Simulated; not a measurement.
A plane-wave DFT run (scalar-relativistic PAW potentials unless the input names others): input and command.

```yaml
crystal:
  lattice:
    - [2.23304912, 0.0, 0.0]
    - [0.0, 2.23304912, 0.0]
    - [0.0, 0.0, 17.84357079]
  atoms:
    - { symbol: Si, position: [0.0, 0.0, 0.3334534366] }
    - { symbol: Mo, position: [0.5, 0.5, 0.3840623199] }
    - { symbol: Si, position: [0.0, 0.0, 0.4346712031] }
    - { symbol: Si, position: [0.5, 0.5, 0.4840219147] }
    - { symbol: Mo, position: [0.0, 0.0, 0.5352171621] }
    - { symbol: Si, position: [0.5, 0.5, 0.5820856966] }
    - { symbol: B, position: [0.0, 0.5, 0.6268076869] }
basis:
  ecutwfc: 420
kpoints:
  mp_grid: { grid: [9, 9, 1] }
hamiltonian:
  xc: pbesol
scf:
  occupations: { method: gaussian, width: 0.1 }
  max_iter: 50
output:
  forces: true
  eigenvalues: true
relax:
  adjacent_minimum: "off"
  f_tol: 0.03
  max_steps: 70
  constraints: [{ sites: [0, 1, 2] }]
efield:
  axis: 3
  dipole_correction: true
  ramp_width: 0.04
```

```bash
dft run input.yaml --threads 2 --pin off --max-ram 5120MiB --backend cpu --events-out ev --progress --plain --runs-dir out
```

Abridged log:
```
Basis set: ecut = 420 eV, 1751 PW (Γ), exchange–correlation on 30×30×240 points (8 copies of the dense FFT grid, shifted against one another)
Bands: 31, of which v1, the nominal top of the filled ones, is band 24 counted from 1 (23 counted from 0)
Symmetry: 4 space group operations
k-points: 25 of 81
SCF iter   1: F=—  HF=-17180.119629 eV  |F-HF|=—  |Δ(HF+E_count)|=         —  Δρ=1.47e0  dr2=9.94e4  ethr=1.77e-3  p=0.646 e·Å  D=1.31e0 V/Å  ΔV_dip=-23.46 eV  dr2_dipole=2.38e4  V_vac-E_F(+/−)=-53.27/-29.75 eV  ⟨swp⟩=40.7  Hψ=19721  notcnv=0  defer=92
efield: sawtooth ramp at fractional position 0.9601 (placed from the atoms, in the widest stretch of the axis that holds none; the zero of the levels goes with the place), width 0.0400; the density the first Hamiltonian is built on has a dipole p = 0.646 e·Å; the dipole correction subtracts the counter field D = 1.31e0 V/Å, which shifts the + side's vacuum level by -23.46 eV against the − side's; the planar-averaged density in the ramp window peaks in size at 8.2e-3 e/Å³
SCF iter   2: F=—  HF=-73450.680558 eV  |F-HF|=—  |Δ(HF+E_count)|=    5.63e4  Δρ=2.10e0  dr2=7.31e4  ethr=1.77e-3  p=0.299 e·Å  D=6.09e-1 V/Å  ΔV_dip=-10.86 eV  dr2_dipole=8.30e1  V_vac-E_F(+/−)=2480.89/2487.34 eV  ⟨swp⟩=46.0  Hψ=39731  notcnv=153  defer=180
SCF iter   3: F=—  HF=-37592.404235 eV  |F-HF|=—  |Δ(HF+E_count)|=    3.59e4  Δρ=1.20e0  dr2=2.89e4  ethr=1.77e-3  p=-34.514 e·Å  D=-7.02e1 V/Å  ΔV_dip=1252.44 eV  dr2_dipole=4.46e3  V_vac-E_F(+/−)=2484.87/1247.25 eV  ⟨swp⟩=45.6  Hψ=30311  notcnv=55  defer=189
SCF iter   4: F=—  HF=-22420.546695 eV  |F-HF|=—  |Δ(HF+E_count)|=    1.52e4  Δρ=9.66e-1  dr2=1.25e4  ethr=1.77e-3  p=-34.089 e·Å  D=-6.93e1 V/Å  ΔV_dip=1237.03 eV  dr2_dipole=6.33e3  V_vac-E_F(+/−)=1771.09/551.42 eV  ⟨swp⟩=45.5  Hψ=27457  notcnv=37  defer=179
SCF iter   5: F=—  HF=-19922.298230 eV  |F-HF|=—  |Δ(HF+E_count)|=    2.50e3  Δρ=5.63e-1  dr2=8.64e3  ethr=1.77e-3  p=-26.494 e·Å  D=-5.39e1 V/Å  ΔV_dip=961.41 eV  dr2_dipole=2.37e3  V_vac-E_F(+/−)=1494.05/546.55 eV  ⟨swp⟩=42.0  Hψ=21831  notcnv=14  defer=178
SCF iter   6: F=—  HF=-14847.526932 eV  |F-HF|=—  |Δ(HF+E_count)|=    5.07e3  Δρ=4.06e-1  dr2=2.51e3  ethr=1.77e-3  p=-17.297 e·Å  D=-3.52e1 V/Å  ΔV_dip=627.69 eV  dr2_dipole=4.51e2  V_vac-E_F(+/−)=879.93/262.79 eV  ⟨swp⟩=44.4  Hψ=25198  notcnv=33  defer=178
SCF iter   7: F=—  HF=-14962.384594 eV  |F-HF|=—  |Δ(HF+E_count)|=    1.15e2  Δρ=3.29e-1  dr2=2.88e3  ethr=1.77e-3  p=-17.442 e·Å  D=-3.55e1 V/Å  ΔV_dip=632.92 eV  dr2_dipole=1.26e3  V_vac-E_F(+/−)=895.03/272.18 eV  ⟨swp⟩=29.0  Hψ=12512  notcnv=5  defer=177
SCF iter   8: F=—  HF=-13766.277900 eV  |F-HF|=—  |Δ(HF+E_count)|=    1.20e3  Δρ=2.09e-1  dr2=1.56e3  ethr=1.77e-3  p=-12.372 e·Å  D=-2.52e1 V/Å  ΔV_dip=448.95 eV  dr2_dipole=5.00e2  V_vac-E_F(+/−)=657.33/216.27 eV  ⟨swp⟩=26.0  Hψ=12080  notcnv=1  defer=175
   ...
SCF iter   9: F=-12384.976897 eV  HF=-12384.976897 eV  |F-HF|=7.56e-8  |Δ(HF+E_count)|=   4.48e-8  Δρ=3.77e-6  dr2=7.47e-8  ethr=2.13e-10  p=0.064 e·Å  D=1.31e-1 V/Å  ΔV_dip=-2.33 eV  dr2_dipole=5.74e-9  V_vac-E_F(+/−)=-2.11/5.86 eV  ⟨swp⟩=14.6  Hψ=4541  notcnv=0
WARN: efield: at this solve's end the planar-averaged density reaches 3.35e-1 e/Å³ inside the ramp window [0.9653, 0.1174] (bound 1e-5 e/Å³); the window's nearer edge stands 0.35 Å from this solve's nearest atom along the axis. Its work functions, free energy, forces, stress, dipole, levels and responses can be off, and this figure does not tell by how much. The cell may have no vacuum along `efield.axis`. A short vacuum, a low `basis.ecutwfc` or `basis.ecutrho_ratio` and negative occupations (`scf.occupations.method`) can put density there. See the manual's quickstart, § The vacuum guard
SCF 33 converged in 9 iterations: F = -12384.976897 eV  dr2 = 7.47e-8
relax step  33: F+E_penalty+E_count = -12384.97689667 eV  Δ(F+E_penalty+E_count) = -1.306e-3 eV  max|allowed force component| = 3.653e-2 eV/Å  Δτ_max = 0.0284 Å  (9 SCF iters, accepted)
SCF iter   1: F=—  HF=-12384.977438 eV  |F-HF|=—  |Δ(HF+E_count)|=         —  Δρ=5.71e-4  dr2=6.72e-3  ethr=1.78e-3  p=0.066 e·Å  D=1.34e-1 V/Å  ΔV_dip=-2.39 eV  dr2_dipole=1.20e-2  V_vac-E_F(+/−)=-2.14/5.90 eV  ⟨swp⟩=1.0  Hψ=1176  notcnv=0  defer=3
efield: sawtooth ramp at fractional position 0.0214 (handed on by an earlier solve), width 0.0400; the density the first Hamiltonian is built on has a dipole p = 0.066 e·Å; the dipole correction subtracts the counter field D = 1.34e-1 V/Å, which shifts the + side's vacuum level by -2.39 eV against the − side's; the planar-averaged density in the ramp window peaks in size at 3.4e-1 e/Å³
SCF iter   2: F=—  HF=-12384.977312 eV  |F-HF|=—  |Δ(HF+E_count)|=   1.26e-4  Δρ=3.87e-4  dr2=8.14e-4  ethr=1.43e-5  p=0.065 e·Å  D=1.32e-1 V/Å  ΔV_dip=-2.35 eV  dr2_dipole=3.59e-4  V_vac-E_F(+/−)=-2.13/5.88 eV  ⟨swp⟩=1.8  Hψ=1037  notcnv=0  defer=12
SCF iter   3: F=—  HF=-12384.977187 eV  |F-HF|=—  |Δ(HF+E_count)|=   1.25e-4  Δρ=1.13e-4  dr2=1.63e-4  ethr=1.73e-6  p=0.065 e·Å  D=1.32e-1 V/Å  ΔV_dip=-2.36 eV  dr2_dipole=2.33e-4  V_vac-E_F(+/−)=-2.13/5.88 eV  ⟨swp⟩=3.1  Hψ=1250  notcnv=0  defer=12
SCF iter   4: F=—  HF=-12384.977179 eV  |F-HF|=—  |Δ(HF+E_count)|=   7.19e-6  Δρ=4.11e-5  dr2=1.40e-5  ethr=3.47e-7  p=0.065 e·Å  D=1.32e-1 V/Å  ΔV_dip=-2.35 eV  dr2_dipole=1.78e-5  V_vac-E_F(+/−)=-2.12/5.87 eV  ⟨swp⟩=1.3  Hψ=807  notcnv=0  defer=12
SCF iter   5: F=—  HF=-12384.977045 eV  |F-HF|=—  |Δ(HF+E_count)|=   1.35e-4  Δρ=1.66e-5  dr2=1.27e-6  ethr=2.98e-8  p=0.065 e·Å  D=1.32e-1 V/Å  ΔV_dip=-2.35 eV  dr2_dipole=1.44e-7  V_vac-E_F(+/−)=-2.12/5.87 eV  ⟨swp⟩=2.1  Hψ=989  notcnv=0  defer=12
SCF iter   6: F=—  HF=-12384.977045 eV  |F-HF|=—  |Δ(HF+E_count)|=   3.08e-8  Δρ=6.40e-6  dr2=1.54e-7  ethr=2.71e-9  p=0.065 e·Å  D=1.31e-1 V/Å  ΔV_dip=-2.35 eV  dr2_dipole=3.64e-8  V_vac-E_F(+/−)=-2.12/5.87 eV  ⟨swp⟩=2.6  Hψ=1236  notcnv=0  defer=12
SCF iter   7: F=-12384.977045 eV  HF=-12384.977045 eV  |F-HF|=2.45e-9  |Δ(HF+E_count)|=   2.31e-8  Δρ=1.42e-6  dr2=3.09e-9  ethr=2.13e-10  p=0.065 e·Å  D=1.31e-1 V/Å  ΔV_dip=-2.35 eV  dr2_dipole=4.40e-11  V_vac-E_F(+/−)=-2.12/5.87 eV  ⟨swp⟩=12.2  Hψ=4110  notcnv=0
WARN: efield: at this solve's end the planar-averaged density reaches 3.36e-1 e/Å³ inside the ramp window [0.9653, 0.1174] (bound 1e-5 e/Å³); the window's nearer edge stands 0.35 Å from this solve's nearest atom along the axis. Its work functions, free energy, forces, stress, dipole, levels and responses can be off, and this figure does not tell by how much. The cell may have no vacuum along `efield.axis`. A short vacuum, a low `basis.ecutwfc` or `basis.ecutrho_ratio` and negative occupations (`scf.occupations.method`) can put density there. See the manual's quickstart, § The vacuum guard
SCF 34 converged in 7 iterations: F = -12384.977045 eV  dr2 = 3.09e-9
relax step  34: F+E_penalty+E_count = -12384.97704457 eV  Δ(F+E_penalty+E_count) = -1.479e-4 eV  max|allowed force component| = 9.716e-3 eV/Å  Δτ_max = 0.0069 Å  (7 SCF iters, accepted)
SCF converged after 7 iterations
Free energy (F): -12384.977045 eV
Harris-Foulkes:  -12384.977045 eV  (|F-HF|=2.45e-9)
Internal energy: -12384.960001 eV  (E = F + TS)
E sigma→0 (E₀):  -12384.968523 eV
Entropy (-TS):   -0.017043 eV (-2.435 meV/atom)
Fermi energy:    14.263417 eV
Dipole field:    D = 0.131461 V/Å  (p = 0.064642 e·Å, saw-weighted, corrected)
Work function:   Φ+ = -2.1240 eV (in doubt: plateau slope 2.5e1 eV/Å)   Φ− = 5.8719 eV (in doubt: plateau slope 9.2e-1 eV/Å)
Levels:          The Fermi level and band energies are counted from a zero that moves with the ramp; work functions are not
Vacuum region:   at the solve's end the planar-averaged density reaches 3.36e-1 e/Å³ inside the ramp window [0.9653, 0.1174] (bound 1e-5 e/Å³)
--- Forces (eV/Å), atoms counted from 1 ---
  atom   1  Si     0.00000000     0.00000000   -42.88723847
  atom   2  Mo     0.00000000     0.00000000    -0.94503002
  atom   3  Si     0.00000000     0.00000000    43.63876303
  atom   4  Si     0.00000000     0.00000000    -0.00262291
  atom   5  Mo     0.00000000     0.00000000     0.00971574
  atom   6  Si     0.00000000     0.00000000    -0.00572305
  atom   7  B      0.00000000     0.00000000     0.00006579
--- Relaxed structure (34 steps of the walk, 33 accepted, 0 SCFs on fresh bases) ---
  F+E_penalty+E_count = -12384.97704457 eV   max|allowed force component| = 9.716e-3 eV/Å
  atoms:
    - { symbol: Si, position: [0.0, 0.0, 0.33345343] }
    - { symbol: Mo, position: [0.5, 0.5, 0.3840623199] }
    - { symbol: Si, position: [0.0, 0.0, 0.43467120] }
    - { symbol: Si, position: [0.5, 0.5, 0.58575920] }
    - { symbol: Mo, position: [0.0, 0.0, 0.71696984] }
    - { symbol: Si, position: [0.5, 0.5, 0.84507082] }
    - { symbol: B, position: [0.0, 0.5, 0.94566951] }
```

**Question.** The run was meant for a cell not far from equilibrium. Find the fault.

**Answer.** The fault is a lattice far too small (lattice vectors times 0.700). Setting it back cures it. The run converged all the same, with an energy at zero smearing 6.7 eV/atom above the reference's, largest force 43.639 eV/Å, no gap on the mesh, so convergence alone doesn't show that an input is right. A reference run of the cell with lattice vectors 3.1901 0.0000 0.0000; 0.0000 3.1901 0.0000; 0.0000 0.0000 25.4908 Å and the atoms in their places converged, and the end of its own relaxation has largest force 0.548 eV/Å (on an atom or along a direction that it held fixed), no gap on the mesh.

The run took 4.3 min on 2 threads of Intel(R) Xeon(R) Platinum 8175M CPU @ 2.50GHz (Skylake/Cascade Lake) (shared host), peak memory 0.43 GiB.